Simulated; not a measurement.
Debugging a relaxation of cell and ions of CdTe, space group F-43m (the DFT code, driven from Python).

Contents of `cdte.xyz`:
```text
2
Lattice="0.0 3.205 3.205 3.205 0.0 3.205 3.205 3.205 0.0" Properties=species:S:1:pos:R:3 pbc="T T T"
Cd    0.00000000    0.00000000    0.00000000
Te    1.60250000    1.60250000    1.60250000
```

Notebook, run cell by cell (the value of a cell's last expression is shown):

**Cell 1**
```python
import dft as az
from ase import Atoms
from ase.io import write
import matplotlib.pyplot as plt
import numpy as np

OCCUPATIONS = "fixed"
ECUT = 470
FUNCTIONAL = "pbe"
```

**Cell 2**
```python
def edges_and_angles(cell):
    cell = np.asarray(cell)
    a, b, c = np.linalg.norm(cell, axis=1)
    cosines = cell[1] @ cell[2] / (b * c), cell[0] @ cell[2] / (a * c), cell[0] @ cell[1] / (a * b)
    return (a, b, c, *np.degrees(np.arccos(cosines)))

cell = az.Crystal.from_extxyz("cdte.xyz")

cell.resolved().tree()["lattice"]
```
Output:
```text
((0.0, 3.205, 3.205), (3.205, 0.0, 3.205), (3.205, 3.205, 0.0))
```

**Cell 3**
```python
# edges free, angles fixed
job = (
    cell.calculation()
    .occupations(OCCUPATIONS)
    .basis(ECUT)
    .functional(FUNCTIONAL)
    .kpoints(6)
    .relax(max_steps=30, fix_cell=["angles"], stress_tolerance=0.05)
)
steps = []
```

**Cell 4**
```python
def follow(event):
    if event["event"] != "relax_step":
        return
    row = event["data"]
    steps.append(row)
    print(f"step {row['step']:3d}  E = {row['lagrangian_ev']:.5f} eV  largest force component = {row['allowed_force_max_ev_ang']:.4f} eV/A  P = {row['pressure_gpa']:.3f} GPa")
```

**Cell 5**
```python
res = job.session().plan(threads=1).execute(on_event=follow)
data = res.report
```
Output:
```text
DeckWarning: crystal.symmetry: narrowed to the stabiliser of the fixed cell quantities (relax.cell.fix) — unitary ops 24 → 6. The narrowing is safe, since a smaller group never makes results wrong: the run goes on under it, on as many k-points as the starting group would need, or more. Excluded: 18 operations that would move a fixed cell quantity at a test strain (relax.cell.fix fixes alpha, beta, gamma). The cell can leave their symmetry as it relaxes.
step   1  E = -15235.25552 eV  largest force component = 0.0000 eV/A  P = 4.256 GPa
step   2  E = -15235.31545 eV  largest force component = 0.0000 eV/A  P = -1.562 GPa
step   3  E = -15235.33424 eV  largest force component = 0.0000 eV/A  P = -0.299 GPa
step   4  E = -15235.33491 eV  largest force component = 0.0000 eV/A  P = 0.031 GPa
step   5  E = -15235.33604 eV  largest force component = 0.0000 eV/A  P = 0.041 GPa
```

**Cell 6**
```python
data["mixing_algorithm"], data["preconditioner"], data["eigensolver"]
```
Output:
```text
('MSR1', 'none', 'band_cg')
```

**Cell 7**
```python
data["published_state_doubts"]
```
Output:
```text
[]
```

**Cell 8**
```python
first, last = steps[0], steps[-1]
symbols = [site.symbol for site in res.lattice.sites]
print(f"energy gained {first['lagrangian_ev'] - last['lagrangian_ev']:.4f} eV in {len(steps) - 1} steps")
for label, vectors in (("before", first["cell_ang"]), ("after", res.lattice.cell_ang)):
    print(label, "a b c (A) {:.4f} {:.4f} {:.4f}  angles {:.2f} {:.2f} {:.2f}".format(*edges_and_angles(vectors)), f" V = {abs(np.linalg.det(vectors)):.3f} A^3")
print("final stress xx yy zz (GPa, compression positive):", np.round(np.diag(data["stress_gpa"]), 3) + 0.0)
```
Output:
```text
energy gained 0.0805 eV in 4 steps
before a b c (A) 4.5326 4.5326 4.5326  angles 60.00 60.00 60.00  V = 65.844 A^3
after a b c (A) 4.6784 4.6784 4.6784  angles 60.00 60.00 60.00  V = 72.408 A^3
final stress xx yy zz (GPa, compression positive): [0.041 0.041 0.041]
```

**Cell 9**
```python
relaxed = Atoms(symbols, positions=[site.position_ang for site in res.lattice.sites], cell=res.lattice.cell_ang, pbc=True)
write("relaxed.cif", relaxed, format="cif")
```

**Cell 10**
```python
print("relaxed fractional positions")
for site in res.lattice.sites:
    print(f"  {site.symbol:2s}", " ".join(f"{v % 1:8.5f}" for v in np.round(site.position_frac, 5)))

fig, (top, bottom) = plt.subplots(2, 1, sharex=True, figsize=(4.5, 4))
top.plot([s["lagrangian_ev"] - last["lagrangian_ev"] for s in steps], "o-")
top.set_ylabel("E - E(final) (eV)")
bottom.semilogy([max(s["allowed_force_max_ev_ang"], 1e-6) for s in steps], "s-")
bottom.set(xlabel="step", ylabel="largest force (eV/A)")
fig.tight_layout()
fig.savefig("relax.png", dpi=100)
```
Output:
```text
relaxed fractional positions
  Cd  0.00000  0.00000  0.00000
  Te  0.25000  0.25000  0.25000
```

**Cell 11**
```python
print("%-22s %14.5f eV" % ("F = E - TS", data["energy"]))
print("%-22s %14.5f eV" % ("E", data["internal_energy_ev"]))
print("%-22s %14.5f eV" % ("Harris-Foulkes", data["harris_foulkes_ev"]))
print("%-22s %14.5f eV" % ("Fermi level", data["fermi_energy_ev"]))
```
Output:
```text
Traceback (most recent call last):
  File "<cell 11>", line 1, in <module>
    print("%-22s %14.5f eV" % ("F = E - TS", data["energy"]))
                                             ~~~~^^^^^^^^^^
KeyError: 'energy'
```

Why does it end like this?

The fault: the report has no such key (the free energy stands under free_energy_ev). The correction:

```diff
--- before
+++ after
@@
 # %%
-print("%-22s %14.5f eV" % ("F = E - TS", data["energy"]))
+print("%-22s %14.5f eV" % ("F = E - TS", data["free_energy_ev"]))
 print("%-22s %14.5f eV" % ("E", data["internal_energy_ev"]))
```

The cells in order, each with its output:

(earlier cells as before)

```python
print("%-22s %14.5f eV" % ("F = E - TS", data["free_energy_ev"]))
print("%-22s %14.5f eV" % ("E", data["internal_energy_ev"]))
print("%-22s %14.5f eV" % ("Harris-Foulkes", data["harris_foulkes_ev"]))
print("%-22s %14.5f eV" % ("Fermi level", data["fermi_energy_ev"]))
```

    F = E - TS               -15235.33604 eV
    E                        -15235.33604 eV
    Harris-Foulkes           -15235.33604 eV
    Fermi level                   6.61635 eV

File `relaxed.cif` afterwards:
```cif
data_image0
_chemical_formula_structural       CdTe
_chemical_formula_sum              "Cd1 Te1"
_cell_length_a       4.6784390951220285
_cell_length_b       4.6784390951220285
_cell_length_c       4.6784390951220285
_cell_angle_alpha    59.99999999999999
_cell_angle_beta     59.99999999999999
_cell_angle_gamma    59.99999999999999

_space_group_name_H-M_alt    "P 1"
_space_group_IT_number       1

loop_
  _space_group_symop_operation_xyz
  'x, y, z'

loop_
  _atom_site_type_symbol
  _atom_site_label
  _atom_site_symmetry_multiplicity
  _atom_site_fract_x
  _atom_site_fract_y
  _atom_site_fract_z
  _atom_site_occupancy
  Cd  Cd1       1.0  2.851281651162254e-10  2.851281651162254e-10  2.8512816511622753e-10  1.0000
  Te  Te1       1.0  0.24999999971487183  0.24999999971487183  0.24999999971487183  1.0000
```

Notes:
- Total energies depend on the potentials; only differences at equal settings carry meaning. A total without «per atom» is that of the whole cell that was run.
- Forces vanish by symmetry, so the ions can't move, and the end may be a saddle.
- With fixed filling the reported Fermi level is the top filled level among the k-points of the SCF.
- The zero of the levels is a convention of the potentials, so an absolute Fermi energy is no work function.
- Energies along a relaxation are free energies. Rows at an unchanged volume are solved on a plane-wave basis chosen afresh for that cell, so the energy can jump there; the script counts such rows among its steps.
- Edges and angles are those of the cell as typed, here a primitive one, not of the conventional cell.
- Of the deposited cell: the entry's cell lengths or inner coordinates differ somewhat from later room-temperature determinations.
- The starting cell is as deposited in a crystallographic database; the results hold for this polymorph, which needn't be the stable one.
- Warnings are shown shortened and without file and line.
- Hardware and time: 20 s on 1 thread of Arm Neoverse V2, with other jobs on the host, peak memory 0.54 GiB.
